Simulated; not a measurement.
How far is PAW off for SnP?

```xyz
2
Lattice="-1.9155 1.9155 2.9815 1.9155 -1.9155 2.9815 1.9155 1.9155 -2.9815" Properties=species:S:1:pos:R:3 pbc="T T T"
Sn    0.0000    0.0000    0.0000
P     0.0000    0.0000    2.5522
```

Atoms are numbered in the order listed.

The conventional cell has a = 3.831 Å, b = 3.831 Å, c = 5.963 Å, α = 90.00°, β = 90.00°, γ = 90.00°. Sn (atom 1) has 5 P at 2.55 to 2.74 Å as nearest neighbours. P (atom 2) has 5 Sn at 2.55 to 2.74 Å as nearest neighbours.

The cell is COD entry 4343767, as deposited and not checked against the literature; nothing was relaxed.

No spin–orbit coupling, which matters for the heavy atoms here.

Methods: DFT, PBE, PAW with the program's default frozen-core files, scalar-relativistic; DFT, PBE, all-electron PAW with datasets made for the crystal, scalar-relativistic; DFT, PBE, all-electron LAPW, scalar-relativistic.

For PAW: a Γ-centred 13×13×13 k mesh, Fermi–Dirac smearing of 0.05 eV, cutoff 420 eV, no spin polarisation. The crystal-made all-electron datasets (AE datasets) take a cutoff of 240 eV at this cell. LAPW targets a basis error of 0.5 meV/atom. The runs share mesh, smearing and spin set-up. Plane-wave (PAW) pressures include the program's estimate of the Pulay term.

Stress and pressure are positive in compression.

Levels count from the Fermi level.

```json
{"quantity": "pressure (GPa)", "PAW": "3.21", "AE datasets": "3.20", "LAPW": "3.20"}
{"quantity": "stress xx (GPa)", "PAW": "2.12", "AE datasets": "2.12", "LAPW": "2.12"}
{"quantity": "stress zz (GPa)", "PAW": "5.38", "AE datasets": "5.36", "LAPW": "5.37"}
{"quantity": "force on Sn1, z (eV/Å)", "PAW": "-0.408", "AE datasets": "-0.407", "LAPW": "-0.407"}
{"quantity": "force on P2, z (eV/Å)", "PAW": "0.408", "AE datasets": "0.407", "LAPW": "0.407"}
{"quantity": "highest filled level at P (eV)", "PAW": "-0.447", "AE datasets": "-0.448", "LAPW": "-0.448"}
{"quantity": "lowest empty level at P (eV)", "PAW": "2.772", "AE datasets": "2.772", "LAPW": "2.772"}
{"quantity": "highest filled level at Γ (eV)", "PAW": "-1.139", "AE datasets": "-1.138", "LAPW": "-1.138"}
{"quantity": "lowest empty level at Γ (eV)", "PAW": "4.188", "AE datasets": "4.189", "LAPW": "4.189"}
{"quantity": "highest filled level at M (eV)", "PAW": "-3.225", "AE datasets": "-3.224", "LAPW": "-3.224"}
{"quantity": "lowest empty level at M (eV)", "PAW": "2.781", "AE datasets": "2.781", "LAPW": "2.781"}
```

Cost: 3 timed runs behind this (inputs of 2 atoms) needed 29 to 76 s of wall time each, on one thread of Arm Neoverse V2. Launch command: `dft run input.yaml --threads 1 --pin off --max-ram 2048MiB --backend cpu --events-out ev --progress --plain --runs-dir out`. The hosts were shared, and the program was a development build.
